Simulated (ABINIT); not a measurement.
# CaCl2 (Hydrophilite) (Pnnm) in ABINIT: a series of runs

Aim: see how the results for CaCl2 (Hydrophilite) move with the level of theory and the settings. Levels: PBEsol, r2SCAN. Tasks: band structure.

Program: ABINIT 10.8.3 (patched build). These are calculated values, not measurements. Logs are shortened: lines on timing, memory, paths and dates and some standing lists are left out, and cuts for length are marked. The log counts tension as positive stress, the text compression.

## (1) The structure

It takes space group Pnnm (No. 58, orthorhombic). The conventional cell has a = 6.240 Å, b = 6.430 Å, c = 4.200 Å, α = 90.00°, β = 90.00°, γ = 90.00°. Around Ca (site symmetry 2/m) lie 6 Cl at 2.70 to 2.77 Å. Around Cl (site symmetry m) lie 3 Ca at 2.70 to 2.77 Å.

## (2) Band structure, PBEsol

run.abi reads:

```
ndtset 2

pp_dirpath "./"
pseudos "Ca.GGA_PBE-JTH.xml, Cl.GGA_PBE-JTH.xml"

acell 3*1.0
rprim
    11.7918910177     0.0000000000     0.0000000000
     0.0000000000    12.1509389813     0.0000000000
     0.0000000000     0.0000000000     7.9368497234
ntypat 2
znucl 20 17
natom 6
typat 1 1 2 2 2 2
xcart
     3.1200000000     3.2150000000     2.1000000000
     0.0000000000     0.0000000000     0.0000000000
     1.4040000000     5.3047500000     2.1000000000
     4.8360000000     1.1252500000     2.1000000000
     4.5240000000     4.3402500000     0.0000000000
     1.7160000000     2.0897500000     0.0000000000 Angstrom
chkprim 0
chksymtnons 0
tolsym 1.0e-6

ecut 25.0
pawecutdg 47.0
pawxcdev 0

ixc -116133

occopt 3
tsmear 0.00183747

nstep 100

iomode 3
prtwf 0
prteig 0
prtebands 0
prtden1 1

kptopt1 1
ngkpt1 5 4 6
nshiftk1 1
shiftk1 0.0 0.0 0.0
nband1 29
tolvrs1 1.0e-9

iscf2 -2
getden2 1
nband2 35
nbdbuf2 4
tolwfr2 1.0e-11
kptopt2 -9
ndivsm2 5
prteig2 1
kptbounds2
     0.0000000000     0.0000000000     0.0000000000
     0.0000000000     0.0000000000     0.5000000000
     0.5000000000     0.0000000000     0.5000000000
     0.5000000000     0.0000000000     0.0000000000
     0.0000000000     0.0000000000     0.0000000000
     0.0000000000     0.5000000000     0.0000000000
     0.0000000000     0.5000000000     0.5000000000
     0.5000000000     0.5000000000     0.5000000000
     0.5000000000     0.5000000000     0.0000000000
     0.0000000000     0.5000000000     0.0000000000
```

Potentials or basis: JTH PAW PBE v2.0.

Started as:

```sh
$ abinit run.abi > log 2>&1
```

run.abo:

```text
.Version 10.8.3 of ABINIT
 DATASET    1 : space group Pn n m (# 58); Bravais oP (primitive ortho.)
================================================================================
 Values of the parameters that define the memory need for DATASET  1.
     intxc =       0    ionmov =       0      iscf =      17    lmnmax =      18
     lnmax =       6     mgfft =      60  mpssoang =       3    mqgrid =    3750
     natom =       6  nloc_mem =       2    nspden =       1   nspinor =       1
    nsppol =       1      nsym =       8    n1xccc =       1    ntypat =       2
    occopt =       3   xclevel =       2
       mpw =        6834          nfft =      116640          nkpt =          36
 PAW method is used; the additional fine FFT grid is defined by:
   mgfftf=        80    nfftf =    300000
================================================================================
================================================================================

 DATASET    2 : space group Pn n m (# 58); Bravais oP (primitive ortho.)
================================================================================
 Values of the parameters that define the memory need for DATASET  2.
     intxc =       0    ionmov =       0      iscf =      -2    lmnmax =      18
     lnmax =       6     mgfft =      60  mpssoang =       3    mqgrid =    3750
     natom =       6  nloc_mem =       2    nspden =       1   nspinor =       1
    nsppol =       1      nsym =       8    n1xccc =       1    ntypat =       2
    occopt =       3   xclevel =       2
       mpw =        6834          nfft =      116640          nkpt =          58
 PAW method is used; the additional fine FFT grid is defined by:
   mgfftf=        80    nfftf =    300000
================================================================================
================================================================================

--------------------------------------------------------------------------------
------------- Echo of variables that govern the present computation ------------
--------------------------------------------------------------------------------
 -outvars: echo values of preprocessed input variables --------
            acell      1.0000000000E+00  1.0000000000E+00  1.0000000000E+00 Bohr
              amu      4.00780000E+01  3.54527000E+01
          chkprim           0
      chksymtnons           0
             ecut      2.50000000E+01 Hartree
           getden1          0
           getden2          1
             iscf1         17
             iscf2         -2
                       outvar_i_n : Printing only first  50 k-points.
              ixc     -116133
           jdtset        1    2
                       outvar_i_n : Printing only first  50 k-points.
           kptopt1          1
           kptopt2         -9
         kptrlatt        5    0    0      0    4    0      0    0    6
          kptrlen1     4.76210983E+01
          kptrlen2     3.00000000E+01
            natom           6
            nband1         29
            nband2         35
           nbdbuf1          0
           nbdbuf2          4
           ndtset           2
           ndivsm1          0
           ndivsm2          5
            ngfft          54      60      36
          ngfftdg          75      80      50
             nkpt1         36
             nkpt2         58
            nstep         100
             nsym           8
           ntypat           2
           occopt           3
        pawecutdg      4.70000000E+01 Hartree
         pawxcdev           0
        prtebands           0
           prteig1          0
           prteig2          1
            prtwf           0
            rprim      1.1791891018E+01  0.0000000000E+00  0.0000000000E+00
                       0.0000000000E+00  1.2150938981E+01  0.0000000000E+00
                       0.0000000000E+00  0.0000000000E+00  7.9368497234E+00
           shiftk1     0.00000000E+00  0.00000000E+00  0.00000000E+00
           shiftk2     5.00000000E-01  5.00000000E-01  5.00000000E-01
          spgroup          58
           tolsym      1.00000000E-06
           tolvrs1     1.00000000E-09
           tolvrs2     0.00000000E+00
[... 988 lines left out ...]
 -6.9089E-01 -6.9089E-01 -4.5303E-01 -4.5303E-01 -4.4339E-01 -4.4338E-01
 -5.9874E-02 -5.9869E-02 -2.9768E-02 -2.9763E-02 -2.6731E-02 -2.6727E-02
 -2.2430E-02 -2.2428E-02 -1.0424E-02 -1.0421E-02  8.1976E-03  8.1998E-03
  2.2796E-01  2.2796E-01  2.5824E-01  2.5824E-01  2.6090E-01  2.6090E-01
  2.7805E-01  2.7805E-01  2.9546E-01  2.9548E-01  3.1065E-01

--- !ResultsGS
iteration_state: {dtset: 2, }
comment   : Summary of ground state results
lattice_vectors:
- [ 11.7918910,   0.0000000,   0.0000000, ]
- [  0.0000000,  12.1509390,   0.0000000, ]
- [  0.0000000,   0.0000000,   7.9368497, ]
lattice_lengths: [  11.79189,   12.15094,    7.93685, ]
lattice_angles: [ 90.000,  90.000,  90.000, ] # degrees, (23, 13, 12)
lattice_volume:   1.1372121E+03
convergence: {deltae:  0.000E+00, res2:  0.000E+00, residm:  9.989E-12, diffor:  0.000E+00, }
etotal    :  -1.34886468E+02
entropy   :   0.00000000E+00
fermie    :   1.10769783E-01
cartesian_stress_tensor: null
pressure_GPa: null
xred      :
- [  5.0000E-01,   5.0000E-01,   5.0000E-01, Ca]
- [  1.6886E-10,   1.7050E-10,   1.7049E-10, Ca]
- [  2.2500E-01,   8.2500E-01,   5.0000E-01, Cl]
- [  7.7500E-01,   1.7500E-01,   5.0000E-01, Cl]
- [  7.2500E-01,   6.7500E-01,   1.7049E-10, Cl]
- [  2.7500E-01,   3.2500E-01,   1.7049E-10, Cl]
cartesian_forces: null
force_length_stats: {min: null, max: null, mean: null, }
...

 Integrated electronic density in atomic spheres:
 ------------------------------------------------
 Atom  Sphere_radius  Integrated_density
    1        1.91415          7.39136225
    2        1.91415          7.39051941
    3        1.80365          4.36325480
    4        1.80365          4.36325480
    5        1.80365          4.36391097
    6        1.80365          4.36391097

================================================================================

 ----iterations are completed or convergence reached----

 Mean square residual over all n,k,spin=   51.956E-13; max=  99.887E-13
 reduced coordinates (array xred) for    6 atoms
       0.500000000169      0.500000000171      0.500000000170
       0.000000000169      0.000000000171      0.000000000170
       0.225000000152      0.825000000222      0.500000000170
       0.775000000186      0.175000000119      0.500000000170
       0.725000000152      0.675000000119      0.000000000170
       0.275000000186      0.325000000222      0.000000000170

 cartesian coordinates (angstrom) at end:
    1      3.11999999894633     3.21499999890367     2.09999999928393
    2      0.00000000105367     0.00000000109633     0.00000000071607
    3      1.40400000000000     5.30474999780734     2.09999999928393
    4      4.83599999789267     1.12525000000000     2.09999999928393
    5      4.52399999789267     4.34024999780734     0.00000000071607
    6      1.71600000000000     2.08975000000000     0.00000000071607
 length scales=  1.000000000000  1.000000000000  1.000000000000 bohr
              =  0.529177210544  0.529177210544  0.529177210544 angstroms
 Eigenvalues (hartree) for nkpt=  58  k points:
 kpt#   1, nband= 35, wtk=  1.00000, kpt=  0.0000  0.0000  0.0000 (reduced coord)
  -1.38613   -1.38608   -0.69358   -0.69352   -0.69170   -0.69165   -0.69101   -0.69078
  -0.46144   -0.44665   -0.44232   -0.44187   -0.08273   -0.04754   -0.04655   -0.03406
  -0.02549   -0.02532   -0.02418   -0.02294    0.00269    0.01265    0.01308    0.01805
   0.21256    0.21758    0.23474    0.24550    0.25074    0.25148    0.26961    0.29225
   0.29363    0.30465    0.31487
 kpt#   2, nband= 35, wtk=  1.00000, kpt=  0.0000  0.0000  0.0625 (reduced coord)
  -1.38613   -1.38608   -0.69354   -0.69348   -0.69169   -0.69164   -0.69113   -0.69090
  -0.46106   -0.44654   -0.44240   -0.44196   -0.08203   -0.04736   -0.04593   -0.03496
  -0.02650   -0.02637   -0.02450   -0.02086    0.00061    0.01203    0.01254    0.01755
   0.21439    0.22084    0.23572    0.24437    0.25032    0.25038    0.27044    0.29150
   0.29668    0.30490    0.31762
 kpt#   3, nband= 35, wtk=  1.00000, kpt=  0.0000  0.0000  0.1250 (reduced coord)
  -1.38612   -1.38607   -0.69343   -0.69336   -0.69169   -0.69163   -0.69147   -0.69126
  -0.45996   -0.44623   -0.44263   -0.44222   -0.07996   -0.04688   -0.04410   -0.03675
  -0.02972   -0.02886   -0.02243   -0.01872   -0.00511    0.01026    0.01096    0.01601
   0.21946    0.22979    0.23869    0.24238    0.24813    0.24961    0.27262    0.28954
[... 317 lines left out ...]
   0.22737    0.22737    0.25661    0.25662    0.26007    0.26007    0.27425    0.27425
   0.30211    0.30213    0.31579
 kpt#  57, nband= 35, wtk=  1.00000, kpt=  0.1000  0.5000  0.0000 (reduced coord)
  -1.38611   -1.38611   -0.69294   -0.69294   -0.69231   -0.69231   -0.69089   -0.69089
  -0.45304   -0.45303   -0.44339   -0.44338   -0.06073   -0.06073   -0.02962   -0.02961
  -0.02671   -0.02671   -0.02101   -0.02100   -0.01045   -0.01044    0.00767    0.00767
   0.22787    0.22787    0.25870    0.25870    0.25958    0.25958    0.27675    0.27675
   0.29741    0.29745    0.31230
 kpt#  58, nband= 35, wtk=  1.00000, kpt=  0.0000  0.5000  0.0000 (reduced coord)
  -1.38611   -1.38611   -0.69269   -0.69269   -0.69256   -0.69256   -0.69089   -0.69089
  -0.45303   -0.45303   -0.44339   -0.44338   -0.05987   -0.05987   -0.02977   -0.02976
  -0.02673   -0.02673   -0.02243   -0.02243   -0.01042   -0.01042    0.00820    0.00820
   0.22796    0.22796    0.25824    0.25824    0.26090    0.26090    0.27805    0.27805
   0.29546    0.29548    0.31065

== END DATASET(S) ==============================================================
================================================================================

 -outvars: echo values of variables after computation  --------
            acell      1.0000000000E+00  1.0000000000E+00  1.0000000000E+00 Bohr
           etotal1    -1.3488646822E+02
            fcart1    -0.0000000000E+00 -0.0000000000E+00 -4.2407335986E-30
                      -0.0000000000E+00 -0.0000000000E+00 -4.2407335986E-30
                      -2.9325131852E-03  2.5093772585E-03 -5.5129536782E-29
                       2.9325131852E-03 -2.5093772585E-03  9.7536872769E-29
                      -2.9325131852E-03 -2.5093772585E-03 -4.2407335986E-30
                       2.9325131852E-03  2.5093772585E-03 -2.9685135191E-29
            rprim      1.1791891018E+01  0.0000000000E+00  0.0000000000E+00
                       0.0000000000E+00  1.2150938981E+01  0.0000000000E+00
                       0.0000000000E+00  0.0000000000E+00  7.9368497234E+00
           strten1     2.5914928904E-05  1.9157501598E-05  5.1660792698E-05
                       0.0000000000E+00  0.0000000000E+00  0.0000000000E+00
           xangst      3.1199999989E+00  3.2149999989E+00  2.0999999993E+00
                       1.0536661936E-09  1.0963282252E-09  7.1606760472E-10
                       1.4040000000E+00  5.3047499978E+00  2.0999999993E+00
                       4.8359999979E+00  1.1252500000E+00  2.0999999993E+00
                       4.5239999979E+00  4.3402499978E+00  7.1606760472E-10
                       1.7160000000E+00  2.0897500000E+00  7.1606760472E-10
             xred      5.0000000017E-01  5.0000000017E-01  5.0000000017E-01
                       1.6885676191E-10  1.7050205692E-10  1.7049228695E-10
                       2.2500000015E-01  8.2500000022E-01  5.0000000017E-01
                       7.7500000019E-01  1.7500000012E-01  5.0000000017E-01
                       7.2500000015E-01  6.7500000012E-01  1.7049228695E-10
                       2.7500000019E-01  3.2500000022E-01  1.7049228695E-10
 Calculation completed.
```

Run time: 11 min. Hardware: 1 thread of Arm Neoverse V2, shared host; peak memory 0.36 GiB.

What came out:

```
Free energy                                           : -3670.4478 eV
Pressure                                              : -0.9 GPa
Largest force                                         : 0.198 eV/Å
Band gap on the k mesh                                : 5.29 eV, direct
Band gap along the path                               : 5.29 eV, direct
Valence electrons inside the program's atomic spheres : Ca 7.39; Cl 4.36
```

Forces in eV/Å, atoms in the order of the input:
```
Ca   0.000  0.000  0.000
Ca   0.000  0.000  0.000
Cl  -0.151  0.129  0.000
Cl   0.151 -0.129  0.000
Cl  -0.151 -0.129  0.000
Cl   0.151  0.129  0.000
```

Levels at the corners of the path, in eV from the valence-band top:
| point | band 21 | band 22 | band 23 | band 24 | band 25 | band 26 | band 27 | band 28 |
| --- | --- | --- | --- | --- | --- | --- | --- | --- |
| Γ | -0.42 | -0.15 | -0.14 | 0.00 | 5.29 | 5.43 | 5.90 | 6.19 |
| X | -0.85 | -0.85 | -0.53 | -0.53 | 6.34 | 6.34 | 6.36 | 6.36 |
| S | -0.73 | -0.73 | -0.33 | -0.33 | 5.78 | 5.78 | 6.60 | 6.60 |
| Y | -0.74 | -0.74 | -0.16 | -0.16 | 5.76 | 5.76 | 6.55 | 6.55 |
| Γ | -0.42 | -0.15 | -0.14 | 0.00 | 5.29 | 5.43 | 5.90 | 6.19 |
| Z | -0.78 | -0.77 | -0.27 | -0.27 | 5.71 | 5.71 | 6.54 | 6.54 |
| U | -0.53 | -0.53 | -0.48 | -0.48 | 5.53 | 5.53 | 6.60 | 6.60 |
| R | -0.41 | -0.40 | -0.29 | -0.29 | 6.17 | 6.17 | 6.18 | 6.18 |
| T | -0.61 | -0.61 | -0.56 | -0.56 | 5.61 | 5.61 | 6.33 | 6.33 |
| Z | -0.78 | -0.77 | -0.27 | -0.27 | 5.71 | 5.71 | 6.54 | 6.54 |

Caveat: the PAW data sets were made with another functional, which shifts forces and pressure a little. Expect the measured gap to be larger: semilocal functionals such as PBEsol lack the derivative discontinuity.

## (3) Band structure, r2SCAN

run.abi, as its differences from that of step 2:

```diff
@@ -25,7 +25,8 @@
 
-ecut 25.0
-pawecutdg 47.0
+ecut 30.0
+pawecutdg 52.0
+
+ixc -497498
+usekden 1
 pawxcdev 0
-
-ixc -116133
 
@@ -41,5 +42,6 @@
 prtden1 1
+prtkden1 1
 
 kptopt1 1
-ngkpt1 5 4 6
+ngkpt1 2 2 3
 nshiftk1 1
@@ -47,3 +49,3 @@
 nband1 29
-tolvrs1 1.0e-9
+tolvrs1 1.0e-7
 
@@ -51,2 +53,3 @@
 getden2 1
+getkden2 1
 nband2 35
```

Potentials or basis: JTH PAW PBE v2.0.

Started as:

```sh
$ abinit run.abi > log 2>&1
```

Wall time 22 min (1 thread of Arm Neoverse V2, shared host); peak memory 0.49 GiB.

The run converged. Its results:

```yaml
Free_energy: -3245.1802 eV
Pressure: 0.0 GPa
Largest_force: 0.175 eV/Å
Band_gap_on_the_k_mesh: 5.98 eV, direct
Band_gap_along_the_path: 5.98 eV, direct
Valence_electrons_inside_the_program's_atomic_spheres: Ca 7.38; Cl 4.38
```

Forces in eV/Å, atoms in the order of the input:
```
Ca   0.000  0.000  0.000
Ca   0.000  0.000  0.000
Cl  -0.120  0.127  0.000
Cl   0.120 -0.127  0.000
Cl  -0.120 -0.127  0.000
Cl   0.120  0.127  0.000
```

Stress tensor (GPa, compression positive):
```
 0.12  0.00  0.00
 0.00  0.39  0.00
 0.00  0.00 -0.64
```

Levels at the corners of the path, in eV from the valence-band top:
```csv
point,band 20,band 21,band 22,band 23,band 24,band 25,band 26,band 27,band 28,band 29
Γ,-1.13,-0.44,-0.16,-0.15,0.00,5.98,6.22,6.72,6.91,7.05
X,-1.06,-0.84,-0.84,-0.53,-0.53,7.05,7.05,7.07,7.07,7.38
S,-1.23,-0.72,-0.72,-0.33,-0.33,6.50,6.50,7.32,7.32,7.75
Y,-1.11,-0.75,-0.75,-0.16,-0.16,6.46,6.46,7.27,7.27,7.36
Γ,-1.13,-0.44,-0.16,-0.15,0.00,5.98,6.22,6.72,6.91,7.05
Z,-1.09,-0.79,-0.79,-0.27,-0.27,6.40,6.40,7.28,7.28,7.33
U,-1.25,-0.54,-0.54,-0.47,-0.47,6.23,6.23,7.32,7.32,7.77
R,-1.04,-0.41,-0.41,-0.30,-0.30,6.88,6.88,6.89,6.89,7.62
T,-0.80,-0.62,-0.62,-0.55,-0.55,6.31,6.31,7.06,7.06,7.47
Z,-1.09,-0.79,-0.79,-0.27,-0.27,6.40,6.40,7.28,7.28,7.33
```

Caveat: the k mesh is coarse (spacing up to 0.50 Å⁻¹), so the values aren't converged; totals of a meta-GGA on PAW files have another zero than those of a GGA; the PAW data sets were made with another functional, which shifts forces and pressure a little.
